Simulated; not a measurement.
The system is CuPd (Skaergaardite).

```xyz
2
Lattice="2.9880 0.0000 0.0000 0.0000 2.9880 0.0000 0.0000 0.0000 2.9880" Properties=species:S:1:pos:R:3 pbc="T T T"
Pd    1.4940    1.4940    1.4940
Cu    0.0000    0.0000    0.0000
```

```yaml
Program: an electronic-structure code
Task: relaxation of cell and atoms
Functional: revPBE
Dispersion: D3(BJ)
Potentials_or_basis: built-in PAW
Cutoff: "420 eV (not typed: the program's choice for these potentials)"
k_mesh: 9 × 9 × 9
Occupations: fermi-dirac, width 0.05 eV
Spin: no spin polarisation
```

At the start: volume 13.34 Å³/atom.

How do energy, volume and symmetry change on relaxing?

It ends after 6 steps and the volume is 12.79 Å³/atom (-4.1 %); space group Pm-3m (No. 221, to 0.05 Å).

Step by step:
```csv
step,energy change (eV),largest force (eV/Å),volume (Å³)
1,0.0000,0.0000,26.68
2,-0.0267,0.0000,25.58
3,-0.0268,0.0000,25.56
4,-0.0258,0.0000,25.56
5,-0.0258,0.0000,25.57
6,-0.0258,0.0000,25.57
```

Final structure:
```xyz
2
Lattice="2.9461 0.0000 0.0000 0.0000 2.9461 0.0000 0.0000 0.0000 2.9461" Properties=species:S:1:pos:R:3 pbc="T T T"
Pd    1.4730    1.4730    1.4730
Cu    0.0000    0.0000    0.0000
```

Caveat: the plane-wave basis is chosen anew once the cell has moved, so the energies of steps on either side of that aren't comparable; pairwise dispersion overbinds metals, which lowers pressure and volume; the PAW data sets come from PBE, with cores solved anew for the run's functional, which leaves a small shift of forces and pressure.

Time and hardware: a run of the revPBE+D3(BJ) cell relaxation behind this (2 atoms in its input) needed 4.8 s of wall time on 2 threads of Arm Neoverse V1, with a peak memory of 0.31 GiB. Command: `dft run input.yaml --threads 2 --pin off --max-ram 5632MiB --backend cpu --events-out ev --progress --plain --runs-dir out`. The host was shared, and the program was a development build.
